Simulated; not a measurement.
The system is CrTe2.

```
Te Cr
1.0
     3.86326    0.00000    0.00000
    -1.93163    3.34568    0.00000
     0.00000    0.00000    6.19955
Te Cr
2 1
Direct
  0.66667 0.33333 0.74788
  0.33333 0.66667 0.25212
  0.00000 0.00000 0.50000
```

The cell is a database's computed one.

Below is the output of the program for this cell. Logs are shortened: lines on timing, memory, paths and dates and some standing lists are left out, and cuts for length are marked.

```text
Warning: RAYON_NUM_THREADS=2 ignored (pool sized by the plan → 2); use --threads N
Engine: dft, x86_64-unknown-linux-gnu
Pseudopotentials: kind: paw
Pseudopotential: Te, paw, valence charge 16, recommended cutoff 420 eV (normal), Te.paw
Pseudopotential: Cr, paw, valence charge 14, recommended cutoff 420 eV (normal), Cr.paw
Functional definition: PBE
  parameter kappa = 0.804
  parameter beta = 0.06672455060314922
  exchange = pbe_x(kappa = kappa, mu = beta*pi^2/3)
  correlation = pbe_c(beta = beta)
Crystal: 3 atoms, lattice volume = 80.131 Å³
Basis set: ecut = 420 eV, 1557 PW (Γ), exchange–correlation on 54×54×90 points (8 copies of the dense FFT grid, shifted against one another)
Bands: 30, of which v1, the nominal top of the filled ones, is band 23 counted from 1 (22 counted from 0)
Symmetry: 12 space group operations
Space group: P-3m1 (ITA 164), of the structure as read, at distance tolerance 4.3e-5 Å
Magnetic group: BNS 164.85 (UNI 1315), of the structure as read, at distance tolerance 4.3e-5 Å
k-points: 40 of 320
Non-local potential: Te, projectors of the file, l = 0: 2, l = 1: 2, l = 2: 2, l = 3: 2
Non-local potential: Cr, projectors of the file, l = 0: 3, l = 1: 2, l = 2: 3, l = 3: 1
PAW form: soft (Blöchl's): semilocal exchange-correlation on the pseudo side does not see the compensation charge
PAW one-centre angular grid: Te, 590 points (default); XC on 64 Gauss nodes
PAW one-centre angular grid: Cr, 590 points (default); XC on 64 Gauss nodes
Initial density: superposition of atomic densities (chi_scale 0.1, normalization cell)
Starting moments: Σ|m| = 3 μB on 1 of 3 sites
Initial wavefunctions: pseudopotential atomic-orbital guess
Functional: x = pbe(κ = 0.804, μ = 0.2195149727645171), c = pbe(β = 0.06672455060314922)
[... 21 lines left out ...]
  greatest PAW one-centre occupation: 1.000 electrons in one spin orbital (limit 2), on the Cr atom at site 2 (counted from 0), in its partial waves of l = 0
SCF converged after 14 iterations
Magnetization: 2.5586 μB (24.2793 up, 21.7207 down)
Absolute magnetization: 3.4438 μB (∫|ρ↑−ρ↓|, with the PAW one-centre terms)
Spin contamination: 0.2397 ħ² per cell (⟨S²⟩ above its minimum at these occupations)
Per-site moments (μB) at R_I (Å): [(-0.1339828169993098, 1.1172906906691162), (-0.1339828169993096, 1.1172906906691162), (2.747532352425949, 1.1172906906691162)]
Free energy (F): -17338.219496 eV
Harris-Foulkes:  -17338.219496 eV  (|F-HF|=1.79e-9)
Internal energy: -17338.218479 eV  (E = F + TS)
E sigma→0 (E₀):  -17338.218987 eV
Entropy (-TS):   -0.001016 eV (-0.339 meV/atom)
Fermi energy:    9.731330 eV
--- Per-component energies (eV) ---
  E_band       = -750.219511
  E_kinetic    = 702.261845
  E_local      = -4508.043471  (includes V_loc(G=0)·N_el)
  E_nonlocal   = -537.524408
  E_hartree    = 2490.848061
  E_xc         = -386.650487
  E_vxc        = -384.257658  (∫ρ·V_xc dr)
  E_paw        = -10523.198888  (= ΣΔE_a)
  E_vpaw       = -1004.349306  (= ΣTr[D̂ρ^β])
  E_aug_tail   = -0.000036  (compensation charges beyond the density's cutoff)
  E_ewald      = -4575.911095
  E_smearing   = -0.001016  (= −TS)
  E_closure    = -0.000000  (closes the sum)
  Σ components = -17338.219496   (vs F -17338.219496, Δ=0.00e0)
--- Forces (eV/Å), atoms counted from 1 ---
  atom   1  Te     0.00000000    -0.00000000    -0.05563111
  atom   2  Te    -0.00000000     0.00000000     0.05563111
  atom   3  Cr    -0.00000000    -0.00000000     0.00000000
  max |Σ_I F_I| component: 2.08e-17 eV/Å
--- Stress (GPa, compression-positive) ---
       -0.673021       0.000000       0.000000
        0.000000      -0.673021      -0.000000
        0.000000       0.000000      -0.285253
  P = ⅓ Tr σ = -0.5438 GPa (-5.438 kbar)
--- Band table (eV; the first three rows and the last of 80) ---
  k-point 0 ↑: bands = ["-62.6753", "-34.0425", "-34.0425", "-34.0423", "-26.6923", "-26.6923", "-26.6885", "-26.6885", "-26.6801", "-26.6801", "-26.6747", "-26.6747", "-26.6746", "-26.6724", "-2.5157", "-0.6787", "4.7455", "7.3171", "7.3171", "8.5814", "8.5814", "8.8248", "10.7551", "10.7551", "11.0819", "12.2097", "12.2097", "14.5807", "15.6902", "16.9789"]
  k-point 1 ↑: bands = ["-62.6753", "-34.0425", "-34.0425", "-34.0423", "-26.6919", "-26.6919", "-26.6888", "-26.6888", "-26.6800", "-26.6800", "-26.6750", "-26.6750", "-26.6744", "-26.6726", "-2.4127", "-0.9024", "5.1920", "7.3320", "7.3320", "8.5787", "8.5787", "8.7350", "10.3885", "10.6503", "10.6503", "12.3496", "12.3496", "14.6948", "16.2315", "16.8498"]
  k-point 2 ↑: bands = ["-62.6753", "-34.0425", "-34.0425", "-34.0423", "-26.6909", "-26.6909", "-26.6896", "-26.6896", "-26.6798", "-26.6798", "-26.6754", "-26.6754", "-26.6739", "-26.6730", "-2.1643", "-1.3247", "6.1947", "7.3569", "7.3569", "8.1874", "8.5742", "8.5742", "9.5542", "10.5046", "10.5046", "12.5584", "12.5584", "14.9427", "16.5414", "16.6469"]
  k-point 39 ↓: bands = ["-59.8337", "-31.2680", "-31.2387", "-31.2369", "-26.7226", "-26.7212", "-26.7193", "-26.7183", "-26.7108", "-26.7089", "-26.7088", "-26.7068", "-26.6977", "-26.6974", "-0.6602", "-0.6011", "5.5037", "5.8183", "6.5007", "7.1618", "8.5173", "8.6913", "11.4280", "11.7874", "11.8542", "12.5620", "13.0608", "15.6444", "16.2936", "16.6918"]
```

**Question.** Write the input and the command behind it.

**Answer.** Single point with PBE, collinear spin, ferromagnetic start. The files as run (others can give the same):

input.yaml
```yaml
crystal:
  lattice:
    - [3.8632595901, 0.0, 0.0]
    - [-1.9316297951, 3.3456809465, 0.0]
    - [0.0, 0.0, 6.1995532122]
  atoms:
    - { symbol: Te, position: [0.6666666667, 0.3333333333, 0.74787547] }
    - { symbol: Te, position: [0.3333333333, 0.6666666667, 0.25212453] }
    - { symbol: Cr, position: [0.0, 0.0, 0.5], spin: 3.0 }
hamiltonian:
  xc: pbe
  pseudopotentials: { kind: paw }
magnetization:
  spin_polarized: true
kpoints:
  mp_grid: { grid: [8, 8, 5] }
scf:
  occupations: { method: gaussian, width: 0.028 }
output:
  forces: true
  stress: true
  eigenvalues: true
  write_density: true
  write_potential: true
  elf: true
  volumetric_format: npy
```

Potentials or basis: built-in PAW.
The run is started by
```sh
$ dft run input.yaml --threads 2 --pin off --max-ram 5632MiB --backend cpu --events-out ev --progress --plain --runs-dir out
```

Caveat: this functional lacks dispersion, which binds the layers, so the pressure and a relaxed spacing across them are unreliable; a cell with one magnetic atom can't hold antiferromagnetic order, which such compounds often take.

Timing: the PBE single point behind this (3 atoms in its input) took 6.1 s of wall time on 2 threads of Intel Xeon Platinum 8488C (Sapphire Rapids), with a peak memory of 0.54 GiB. The host was shared, so the time is rough. The program was a development build.
